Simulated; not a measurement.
# KFeN (R3m): single point with PBE

Aim: the single point of KFeN with PBE.

Everything below comes from runs of the program. Logs are shortened: lines on timing, memory, paths and dates and some standing lists are left out, and cuts for length are marked.

### Step 1. Starting point

Symmetry: R3m, No. 160, trigonal system. The conventional cell has a = 3.082 Å, b = 3.082 Å, c = 16.531 Å, α = 90.00°, β = 90.00°, γ = 120.00°. Fe (site symmetry 3m) is surrounded by 3 N at 1.83 Å. K (site symmetry 3m) has 4 N at 2.85 to 3.28 Å and 6 K at 3.08 Å and 3 Fe at 3.19 Å as nearest neighbours. N (site symmetry 3m) has 3 Fe at 1.83 Å as nearest neighbours.

The cell comes from a database or a generator and needn't be the stable form of this composition.

### Step 2. Single point, PBE, collinear spin, ferromagnetic start

input.yaml reads:

```yaml
crystal:
  lattice:
    - [1.5408392697, 0.8896039671, 5.5102646925]
    - [-1.5408392697, 0.8896039671, 5.5102646925]
    - [0.0, -1.7792079342, 5.5102646925]
  atoms:
    - { symbol: Fe, position: [0.53581867, 0.53581867, 0.53581867], spin: 4.5 }
    - { symbol: K, position: [0.028974, 0.028974, 0.028974] }
    - { symbol: "N", position: [0.227263, 0.227263, 0.227263] }
hamiltonian:
  xc: pbe
  pseudopotentials: { kind: paw }
magnetization:
  spin_polarized: true
kpoints:
  mp_grid: { grid: [10, 10, 10] }
scf:
  occupations: { method: fermi_dirac, width: 0.05 }
output:
  forces: true
  stress: true
  eigenvalues: true
```

Potentials or basis: built-in PAW.

Started as:

```sh
> dft run input.yaml --threads 2 --pin off --max-ram 5120MiB --backend cpu --events-out ev --progress --plain --runs-dir out
```

Output:

```text
Warning: where an SCF of this run starts from atoms to list the orders of its open shells, Fe (site 0, from 0) starts with 4.00 μB on its 3d shell, in the place of the 4.50 μB that the deck gives it: its open shells can hold no more by Hund's first rule. To start from spheres of the given moment, type scf.initial_density.shell_occupations: []
Warning: RAYON_NUM_THREADS=2 ignored (pool sized by the plan → 2); use --threads N
basis.fft_grid_basis auto: the FFT boxes are laid along the combinations [[1, 0, -1], [0, 1, -1], [0, 0, 1]] of the cell's own vectors, 3.082, 3.082 and 5.790 Å long. The dense box has 24×24×40 points. Along the cell's own vectors, as sized, it would have 40×40×40, 2.78 times as many. Of the 6 symmetry operations that the crystal satisfies within crystal.symmetry.tolerance (time reversal apart; of a slab, those that keep its plane) the dense box along the cell's own vectors carries 6, and the one as laid loses 4 of those. basis.fft_grid_basis: typed keeps the cell's own vectors: state it where this run's energies or levels are differenced outside the engine with another run's, or held beside a run that keeps those vectors.
Engine: dft, aarch64-unknown-linux-gnu
Pseudopotentials: kind: paw
Pseudopotential: Fe, paw, valence charge 16, recommended cutoff 420 eV (normal), Fe.paw
Pseudopotential: K, paw, valence charge 9, recommended cutoff 420 eV (normal), K.paw
Pseudopotential: N, paw, valence charge 5, recommended cutoff 420 eV (normal), N.paw
Functional definition: PBE
  parameter kappa = 0.804
  parameter beta = 0.06672455060314922
  exchange = pbe_x(kappa = kappa, mu = beta*pi^2/3)
  correlation = pbe_c(beta = beta)
Crystal: 3 atoms, lattice volume = 45.319 Å³
Basis set: ecut = 420 eV, 877 PW (Γ), FFT grids on a1−a3, a2−a3, a3, exchange–correlation on 48×48×80 points (8 copies of the dense FFT grid, shifted against one another)
Bands: 22, of which v1, the nominal top of the filled ones, is band 15 counted from 1 (14 counted from 0)
Symmetry: 6 space group operations
Space group: R3m (ITA 160), of the structure as read, at distance tolerance 3.6e-5 Å
Magnetic group: BNS 160.65 (UNI 1295), of the structure as read, at distance tolerance 3.6e-5 Å
k-points: 116 of 1000 (time reversal used)
Non-local potential: Fe, projectors of the file, l = 0: 3, l = 1: 2, l = 2: 3, l = 3: 1
Non-local potential: K, projectors of the file, l = 0: 3, l = 1: 2, l = 2: 2
Non-local potential: N, projectors of the file, l = 0: 2, l = 1: 2, l = 2: 1
PAW form: soft (Blöchl's): semilocal exchange-correlation on the pseudo side does not see the compensation charge
PAW one-centre angular grid: Fe, 590 points (default); XC on 64 Gauss nodes
PAW one-centre angular grid: K, 110 points (default); XC on 64 Gauss nodes
PAW one-centre angular grid: N, 110 points (default); XC on 64 Gauss nodes
[... 23 lines left out ...]
SCF 1 converged in 15 iterations: F = -6401.849764 eV  dr2 = 2.42e-9
WARN: the starting moments were not kept: the SCF closed with an absolute magnetisation of 2.0e-6 μB, where they sum to 4.5 μB in size (1 site). That is at most 0.1 of that sum. Measured as dr2_m measures the in/out step, that magnetisation stands 9.2e-13 eV from none, at or under the dr2_threshold of 1.0e-7 eV: it is no larger than a step whose dr2_m would equal this threshold. The system may hold no moment; this SCF shows only that its start led to no more than that. To try another start: raise the starting moments (crystal.atoms[].spin, magnetization.per_species, magnetization.initial_magnetization, or on a non-collinear deck that types none of these the spinor_matrix: blocks that start its atoms; where the total moment is fixed, keep their sum and leave initial_magnetization as it is; typed ones take the place of any that the run laid by itself, positive ones on a crystal's lanthanoids without a Hubbard term where scf.initial_density.shell_occupations: [] is typed) or, if the notice of its spin-set hold's release reads "site moments contracting" or "site moments show no strong build", lengthen the hold (scf.mixing.spin_hold: { on: { confirm: 4 } }). Each may lead to a state that holds a moment. A second SCF, from the converged charge density, with the starting moments and any scf.initial_density.shell_occupations laid on it anew, would have followed, and was not run: the deck does not ask for one (magnetization.retry_lost_moments is false, the default). To let it run, set magnetization.retry_lost_moments: true and run the deck again, where that key's refused combinations let it; where memory then withholds it, that run's warning says so.
SCF converged after 15 iterations
Magnetization: -0.0000 μB (15.0000 up, 15.0000 down)
Absolute magnetization: 0.0000 μB (∫|ρ↑−ρ↓|, with the PAW one-centre terms)
Spin contamination: 0.0000 ħ² per cell (⟨S²⟩ above its minimum at these occupations)
Per-site moments (μB) at R_I (Å): [(4.5538154834933285e-7, 0.7531202284396467), (-3.372913111583116e-8, 1.1775517701820928), (-2.999440787313256e-7, 0.7531202284396467)]
Free energy (F): -6401.849764 eV
Harris-Foulkes:  -6401.849764 eV  (|F-HF|=2.13e-9)
Internal energy: -6401.848901 eV  (E = F + TS)
E sigma→0 (E₀):  -6401.849332 eV
Entropy (-TS):   -0.000863 eV (-0.288 meV/atom)
Fermi energy:    10.858510 eV
--- Per-component energies (eV) ---
  E_band       = -389.434166
  E_kinetic    = 737.774449
  E_local      = -4018.054832  (includes V_loc(G=0)·N_el)
  E_nonlocal   = 274.469531
  E_hartree    = 1676.891647
  E_xc         = -313.470769
  E_vxc        = -393.583369  (∫ρ·V_xc dr)
  E_paw        = -2273.276547  (= ΣΔE_a)
  E_vpaw       = -343.826982  (= ΣTr[D̂ρ^β])
  E_aug_tail   = 0.000768  (compensation charges beyond the density's cutoff)
  E_ewald      = -2486.183147
  E_smearing   = -0.000863  (= −TS)
  E_closure    = 0.000000  (closes the sum)
  Σ components = -6401.849764   (vs F -6401.849764, Δ=0.00e0)
--- Forces (eV/Å), atoms counted from 1 ---
  atom   1  Fe     0.00000000    -0.00000000     0.07547787
  atom   2  K      0.00000000     0.00000000    -0.00030902
  atom   3  N      0.00000000    -0.00000000    -0.07517479
  max |Σ_I F_I| component: 5.94e-6 eV/Å
--- Stress (GPa, compression-positive) ---
       -0.792643       0.000000       0.000000
        0.000000      -0.792643       0.000000
        0.000000       0.000000       0.072324
  P = ⅓ Tr σ = -0.5043 GPa (-5.043 kbar)
--- Band table (eV; the first three rows and the last of 232) ---
  k-point 0 ↑: bands = ["-76.1602", "-42.4661", "-42.4661", "-41.7782", "-21.3803", "-5.2906", "-4.2820", "-3.9595", "-3.9595", "5.4199", "5.4199", "6.2782", "8.8091", "10.1447", "10.1447", "12.1467", "14.4628", "14.4697", "14.4697", "16.5401", "16.5401", "17.4858"]
  k-point 1 ↑: bands = ["-76.1597", "-42.4711", "-42.4674", "-41.7777", "-21.3460", "-5.2182", "-4.2891", "-4.0918", "-3.9998", "5.3096", "5.5194", "6.3127", "8.9342", "10.1238", "10.2310", "12.3494", "14.0200", "14.2476", "14.6345", "16.0614", "16.8279", "17.3766"]
  k-point 2 ↑: bands = ["-76.1587", "-42.4841", "-42.4707", "-41.7763", "-21.2547", "-5.0602", "-4.6331", "-4.1033", "-4.0508", "5.0842", "5.7959", "6.3944", "9.2148", "10.0775", "10.4036", "12.7075", "13.0818", "13.6549", "14.7221", "15.6746", "16.8545", "17.6646"]
  k-point 115 ↓: bands = ["-76.1602", "-42.4661", "-42.4661", "-41.7782", "-21.3792", "-5.5991", "-3.9602", "-3.9602", "-3.8603", "5.4254", "5.4254", "5.7120", "9.4285", "10.1644", "10.1644", "12.1631", "14.3988", "14.4226", "14.4226", "16.5490", "16.5581", "16.5581"]
```

It took 15 s on 2 threads of Arm Neoverse V2, shared host; peak memory 0.5 GiB.

Results:

```
Free energy            : -6401.8498 eV
Pressure               : -0.5 GPa
Largest force          : 0.075 eV/Å
Band gap on the k mesh : 0.46 eV, indirect (least direct gap 0.88 eV)
Net moment             : 0.00 μB per cell
Absolute moment        : 0.00 μB per cell
```

Forces on the atoms (eV/Å):
```
Fe   0.000  0.000  0.075
K    0.000  0.000  0.000
N    0.000  0.000 -0.075
```

Caveat: the starting moments collapsed, and a magnetic state may lie lower; the starting moments weren't kept. A hybrid or GW would open this gap; PBE tends to underestimate it.
